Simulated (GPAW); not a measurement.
HfS2:

```
Hf S
1.0
     3.63966    0.00000    0.00000
    -1.81983    3.15204    0.00000
     0.00000    0.00000    6.05556
Hf S
1 2
Direct
  0.00000 0.00000 0.00000
  0.33333 0.66667 0.23605
  0.66667 0.33333 0.76395
```

The cell is a database's computed one.

| Property | Result |
| --- | --- |
| Program | GPAW 26.7.0 |
| Task | relaxation of cell and atoms |
| Functional | BLYP |
| Dispersion | D3 |
| Potentials or basis | PAW data sets generated in the run's folder for this functional |
| Cutoff | 600 eV |
| Basis | pw |
| k mesh | 6 × 6 × 3 |
| Occupations | fermi-dirac, width 0.05 eV |
| Spin | no spin polarisation |

At the start: pressure 2.8 GPa; volume 23.16 Å³/atom.

Q: How do energy, volume and symmetry change on relaxing?

A: Over 13 steps the energy falls by 14.7 meV/atom and the volume is 22.75 Å³/atom (-1.8 %); space group P-3m1 (No. 164, to 0.05 Å).

The path:
```tsv
step	energy change (eV)	largest force (eV/Å)	pressure (GPa)	volume (Å³)
1	0.0000	0.5243	2.84	69.47
2	-0.0135	0.3551	1.78	69.88
3	-0.0264	0.0211	-0.30	70.71
4	-0.0275	0.0015	-0.47	70.74
5	-0.0338	0.0698	-1.17	70.69
6	-0.0377	0.0444	-1.23	70.33
7	-0.0403	0.0385	-0.81	69.77
8	-0.0412	0.0932	-0.40	69.41
9	-0.0419	0.1197	-0.08	69.09
10	-0.0429	0.1175	0.22	68.66
11	-0.0437	0.0686	0.29	68.29
12	-0.0440	0.0197	0.13	68.21
13	-0.0441	0.0011	0.02	68.24
```

Final structure:
```
Hf S
1.0
     3.68494    0.00000    0.00000
    -1.84247    3.19125    0.00000
     0.00000    0.00000    5.80290
Hf S
1 2
Direct
  0.00000 0.00000 0.00000
  0.33333 0.66667 0.24801
  0.66667 0.33333 0.75199
```

Caveat: the real-space grid changes only in steps as the cell moves.

Cost: the BLYP+D3 cell relaxation behind this (3 atoms in its input) took 4.4 min (wall time) on one thread of Intel Xeon Platinum 8259CL (Skylake/Cascade Lake). The host was shared with other jobs, which can slow a run.
